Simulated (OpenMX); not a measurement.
# CuO (Tenorite): equation of state with PBE

The system is CuO (Tenorite).

```
Cu O
1.0
     2.34185   -1.71130    0.00000
     2.34185    1.71130    0.00000
    -0.85003    0.00000    5.05787
Cu O
2 2
Direct
  0.50000 0.00000 0.50000
  0.00000 0.50000 0.00000
  0.41840 0.58160 0.75000
  0.58160 0.41840 0.25000
```

```yaml
Program: OpenMX 3.8.5
Task: equation of state
Functional: PBE
Potentials_or_basis: OpenMX 2013 PBE set, Cu6.0H-s2p2d1, O6.0-s2p2, fixed grid of 36 × 36 × 70 points
k_mesh: 11 × 11 × 5
Occupations: fermi-dirac, width 0.05 eV
Spin: no spin polarisation
Mixing_scheme: rmm-diisk
SCF_threshold: 1e-08 Ha
Solver: band
Grid_points_held_for_all_volumes: 36 × 36 × 70
```

- Equilibrium volume: 10.63 Å³/atom (rough: see the caveat)
- Bulk modulus at fixed shape and positions: 163 GPa (rough)

Energy against volume, from the lowest point:
```tsv
volume (Å³/atom)	energy (meV/atom)
9.527	72.15
9.730	46.08
9.932	26.47
10.135	12.66
10.338	4.03
10.540	0.00
10.743	0.14
```

Caveat: the transition metal has a single d function, too few for pressures, volumes and moments; volumes in these bases differ from converged ones by about 1 %, for some elements by several; the cell was scaled at fixed shape and fractional positions, which overstates the stiffness of a crystal with free parameters, most of all of layers and chains; the fit is rough or its minimum lies at the end of the range; the basis of atomic orbitals isn't converged, which shifts pressures, moduli and gaps; the run has no spin polarisation.
